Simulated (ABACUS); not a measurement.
# W (Im-3m) in ABACUS: settings compared, part 3 of 3

ABACUS 3.10.1. The steps go on from the part before.

### Step 4. Single point, TASK

INPUT

```
INPUT_PARAMETERS
suffix              W
calculation         scf
basis_type          pw
pseudo_dir          ./
symmetry            1
dft_functional      MGGA_X_TASK+LDA_C_PW
ecutwfc             86
pseudo_rcut         10
nspin               1
nbands              24
ks_solver           dav
smearing_method     fd
smearing_sigma      0.00367493
scf_thr             1e-08
scf_nmax            100
mixing_type         broyden
mixing_beta         0.7
cal_force           1
cal_stress          1
mixing_tau          1
out_chg             1
out_pot             2
out_elf             1
```

STRU

```
ATOMIC_SPECIES
W 183.8400 W_ONCV_PBE-1.2.upf

LATTICE_CONSTANT
1.8897261246

LATTICE_VECTORS
-1.5823450000 1.5823450000 1.5823450000
1.5823450000 -1.5823450000 1.5823450000
1.5823450000 1.5823450000 -1.5823450000

ATOMIC_POSITIONS
Direct

W
0.0
1
0.0000000000 0.0000000000 0.0000000000 1 1 1
```

KPT

```
K_POINTS
0
Gamma
8 8 8 0 0 0
```

Potentials or basis: SG15 ONCV 1.2 PBE, plane waves.

Launch:

```sh
> OMP_NUM_THREADS=1 mpirun -np 4 abacus > log
```

It took 14 s on 4 MPI ranks of Intel Xeon Platinum 8375C at 2.90GHz (Ice Lake), shared host; peak memory 0.24 GiB.

The run converged, but a check on its numbers failed (symmetry, net force, bounds or a known fault of this set-up), so they aren't taken as properties of the crystal.

Caveat: the pressure on the cell as given is tens of GPa; the potentials were made for another functional, which shifts forces and pressure.

### Step 5. Single point, rSCAN

INPUT, as its differences from that of step 4:

```diff
@@ -6,3 +6,3 @@
 symmetry            1
-dft_functional      MGGA_X_TASK+LDA_C_PW
+dft_functional      MGGA_X_RSCAN+MGGA_C_RSCAN
 ecutwfc             86
@@ -22,3 +22,2 @@
 out_chg             1
-out_pot             2
-out_elf             1
+kpar                4
```

STRU is that of step 4.

KPT is that of step 4.

Potentials or basis: SG15 ONCV 1.2 PBE, plane waves.

Launch:

```sh
> OMP_NUM_THREADS=1 mpirun -np 4 abacus > log
```

running log:

```text
ABACUS v3.10.1

               Atomic-orbital Based Ab-initio Computation at UStc

 ------------------------------------------------------------------------------------

 READING GENERAL INFORMATION
                           global_out_dir = OUT.W/
                           global_in_card = INPUT
                               pseudo_dir = ./
                              orbital_dir =
                                    DSIZE = 4
                                    GSIZE = 1

 READING UNITCELL INFORMATION
                                    ntype = 1
                  lattice constant (Bohr) = 1.88973
              lattice constant (Angstrom) = 1

 READING ATOM TYPE 1
                               atom label = W
                      L=0, number of zeta = 1
                      L=1, number of zeta = 1
                      L=2, number of zeta = 1
             number of atom for this type = 1

                        TOTAL ATOM NUMBER = 1
DIRECT COORDINATES
    atom                   x                   y                   z     mag                  vx                  vy                  vz
taud_W1            0.0000000000        0.0000000000        0.0000000000  0.0000        0.0000000000        0.0000000000        0.0000000000

[... 293 lines left out ...]
     Energy           Rydberg                 eV
----------------------------------------------------------
 E_KohnSham     -542.9632588086      -7387.3941244463
 E_KS(sigma->0) -542.9632499800      -7387.3940043259
 E_Harris       -542.9628718240      -7387.3888592497
 E_band         13.2285098836        179.9831104669
 E_one_elec     -119.2658982433      -1622.6957931977
 E_Hartree      95.0864157353        1293.7170563964
 E_xc           -41.6985671005       -567.3381110025
 E_Ewald        -477.0851915427      -6491.0770364017
 E_entropy(-TS) -0.0000176574        -0.0002402408
 E_descf        0.0000000000         0.0000000000
 E_exx          0.0000000000         0.0000000000
 E_Fermi        2.5410549120         34.5728257346
----------------------------------------------------------

 charge density convergence is achieved
 final etot is -7387.3941244 eV
 EFERMI = 34.572825735 eV

 STATE ENERGY(eV) AND OCCUPATIONS    NSPIN == 1
 1/8 kpoint (Cartesian) = 0.0000 0.0000 0.0000 (1433 pws)
       1       -41.2008     0.00390625
       2       -4.44418     0.00390625
       3       -4.44418     0.00390625
       4       -4.44418     0.00390625
       5        7.40049     0.00390625
       6        7.40049     0.00390625
[... 146 lines left out ...]
      23        61.8788        0.00000
      24        67.1846        0.00000

[... levels at 2 further k points ...]

------------------------------------------------------------------------------------------
 TOTAL-FORCE (eV/Angstrom)
------------------------------------------------------------------------------------------
                        W1         0.0000000000         0.0000000000         0.0000000000
------------------------------------------------------------------------------------------

----------------------------------------------------------------
 TOTAL-STRESS (KBAR)
----------------------------------------------------------------
      -118.4308681547        -0.0000000000        -0.0000000000
        -0.0000000000      -118.4308681547         0.0000000000
        -0.0000000000         0.0000000000      -118.4308681547
----------------------------------------------------------------
 TOTAL-PRESSURE: -118.430868 KBAR

 --------------------------------------------
 !FINAL_ETOT_IS -7387.3941244463294424 eV
 --------------------------------------------
```

stdout:

```text
ABACUS v3.10.1

               Atomic-orbital Based Ab-initio Computation at UStc

 dft_functional readin is: MGGA_X_RSCAN+MGGA_C_RSCAN
[... 38 lines left out ...]
 DA8     -7.38739412e+03  -1.62739194e-07   3.7808e-10   2.5620e-04   0.85
----------------------------------------------------------------
 TOTAL-STRESS (KBAR)
----------------------------------------------------------------
      -118.4308681547        -0.0000000000        -0.0000000000
        -0.0000000000      -118.4308681547         0.0000000000
        -0.0000000000         0.0000000000      -118.4308681547
----------------------------------------------------------------
 TOTAL-PRESSURE: -118.430868 KBAR
```

It took 9.2 s on 4 MPI ranks of AMD EPYC 9R45 (Zen 5), shared host; peak memory 0.28 GiB.

What came out:

```
Free energy            : -7387.3941 eV
Pressure               : -11.8 GPa
Band gap on the k mesh : none (metal or under the smearing width)
```

Caveat: the potentials were made for another functional, which shifts forces and pressure. Spin-orbit coupling is left out, which matters for the levels of W.

### Step 6. Relaxation of cell and atoms, rSCAN

INPUT, as its differences from that of step 5:

```diff
@@ -2,3 +2,3 @@
 suffix              W
-calculation         scf
+calculation         cell-relax
 basis_type          pw
@@ -10,3 +10,3 @@
 nspin               1
-nbands              24
+nbands              18
 ks_solver           dav
@@ -21,3 +21,7 @@
 mixing_tau          1
-out_chg             1
+relax_nmax          60
+force_thr_ev        0.005
+relax_method        cg
+out_stru            1
+stress_thr          0.5
 kpar                4
```

STRU is that of step 5.

KPT is that of step 5.

Potentials or basis: SG15 ONCV 1.2 PBE, plane waves.

Launch:

```sh
> OMP_NUM_THREADS=1 mpirun -np 4 abacus > log
```

running log:

```text
ABACUS v3.10.1

               Atomic-orbital Based Ab-initio Computation at UStc

 ------------------------------------------------------------------------------------

 READING GENERAL INFORMATION
                           global_out_dir = OUT.W/
                           global_in_card = INPUT
                               pseudo_dir = ./
                              orbital_dir =
                                    DSIZE = 4
                                    GSIZE = 1

 READING UNITCELL INFORMATION
                                    ntype = 1
                  lattice constant (Bohr) = 1.88973
              lattice constant (Angstrom) = 1

 READING ATOM TYPE 1
                               atom label = W
                      L=0, number of zeta = 1
                      L=1, number of zeta = 1
                      L=2, number of zeta = 1
             number of atom for this type = 1

                        TOTAL ATOM NUMBER = 1
DIRECT COORDINATES
    atom                   x                   y                   z     mag                  vx                  vy                  vz
taud_W1            0.0000000000        0.0000000000        0.0000000000  0.0000        0.0000000000        0.0000000000        0.0000000000
[... 168 lines left out ...]
     energy cutoff for wavefunc (unit:Ry) = 86
              fft grid for wave functions = [ 32, 32, 32 ]
                    number of plane waves = 2123
                         number of sticks = 221

 PARALLEL PW FOR WAVE FUNCTIONS
     PROC   COLUMNS(POT)             PW
        1            221           2123
 --------------- sum -------------------
        1            221           2123

 SETUP NONLOCAL PSEUDOPOTENTIALS IN PLANE WAVE BASIS
 W non-local projectors:
 projector 1 L=0
 projector 2 L=0
 projector 3 L=1
 projector 4 L=1
 projector 5 L=2
 projector 6 L=2
 projector 7 L=3
 projector 8 L=3
      TOTAL NUMBER OF NONLOCAL PROJECTORS = 32

 Init Non-Local PseudoPotential table :
 Init Non-Local-Pseudopotential done.

                                     npwx = 1453

 -------------------------------------------
 STEP OF RELAXATION : 1
 -------------------------------------------
                                 init_chg = atomic

 PW ALGORITHM --------------- ION=   1  ELEC=   1--------------------------------
 Notice: Threshold on eigenvalues was too large.
 hsover_error=0.28 > DRHO=0.06633
 Origin diag ethr = 0.01
 New diag ethr = 0.000236893
[... 516 lines left out ...]
 Largest gradient in stress is 0.154006 kbar.
 Threshold is 0.500000 kbar.

 Relaxation is converged!

 --------------------------------------------
 !FINAL_ETOT_IS -7387.4167360255678432 eV
 --------------------------------------------
```

Wall time 21 s (4 MPI ranks of AMD EPYC 9R45 (Zen 5), shared host); peak memory 0.36 GiB.

What came out:

* Free energy: -7387.4167 eV
* Relaxed volume: 15.26 Å³/atom
* Relaxed cell: a = 2.707 Å, b = 2.707 Å, c = 2.707 Å, α = 109.47°, β = 109.47°, γ = 109.47°
* Space group after relaxing (to 0.05 Å): Im-3m (No. 229)
* Energy gained by relaxing: 22.6 meV/atom
* Ionic steps: 4
* Pressure after relaxing: 0.0 GPa
* Band gap on the k mesh: none (metal or under the smearing width)

Step by step:
| step | energy change (eV) | largest force (eV/Å) | pressure (GPa) | volume (Å³) |
| --- | --- | --- | --- | --- |
| 1 | 0.0000 | 0.0000 | -11.93 | 15.85 |
| 2 | 0.3489 | 0.0000 | 65.66 | 13.21 |
| 3 | -0.0225 | 0.0000 | -0.76 | 15.29 |
| 4 | -0.0226 | 0.0000 | -0.02 | 15.26 |

Final structure:
```cif
data_structure
_symmetry_space_group_name_H-M 'P 1'
_symmetry_Int_Tables_number 1
_cell_length_a 2.7067
_cell_length_b 2.7067
_cell_length_c 2.7067
_cell_angle_alpha 109.471
_cell_angle_beta 109.471
_cell_angle_gamma 109.471
_cell_volume 15.26
loop_
_atom_site_label
_atom_site_type_symbol
_atom_site_fract_x
_atom_site_fract_y
_atom_site_fract_z
_atom_site_occupancy
W1 W 0.00000 0.00000 0.00000 1
```

Caveat: the potentials were made for another functional, which shifts forces and pressure.

### Step 7. The runs side by side

| task | level | potentials or basis | cell | k mesh | cutoff (eV) | max steps of the relaxation | force threshold | optimiser | stress threshold | gap on the mesh (eV) | pressure (GPa) | relaxed volume (Å³/atom) |
| --- | --- | --- | --- | --- | --- | --- | --- | --- | --- | --- | --- | --- |
| single point | HCTH407 | PseudoDojo NC SR 0.5 PBE standard, plane waves | as given | 10 × 10 × 10 | 1007 | - | - | - | - | none | -6.5 | - |
| relaxation of cell and atoms | HCTH407 | PseudoDojo NC SR 0.5 PBE standard, plane waves | relaxed | 10 × 10 × 10 | 1007 | 60 | 0.02 eV/Å | cg | 1 kbar | none | 0.0 | 15.52 |
| single point | rSCAN | SG15 ONCV 1.2 PBE, plane waves | as given | 8 × 8 × 8 | 1170 | - | - | - | - | none | -11.8 | - |
| relaxation of cell and atoms | rSCAN | SG15 ONCV 1.2 PBE, plane waves | relaxed | 8 × 8 × 8 | 1170 | 60 | 0.005 eV/Å | cg | 0.5 kbar | none | 0.0 | 15.26 |

Alike in all rows: no spin polarisation; smearing fermi-dirac 0.05 eV.

Caveats: the potentials were made for another functional, which shifts forces and pressure.

Total energies depend on the potentials used, so only differences within one code and one set of settings carry meaning.
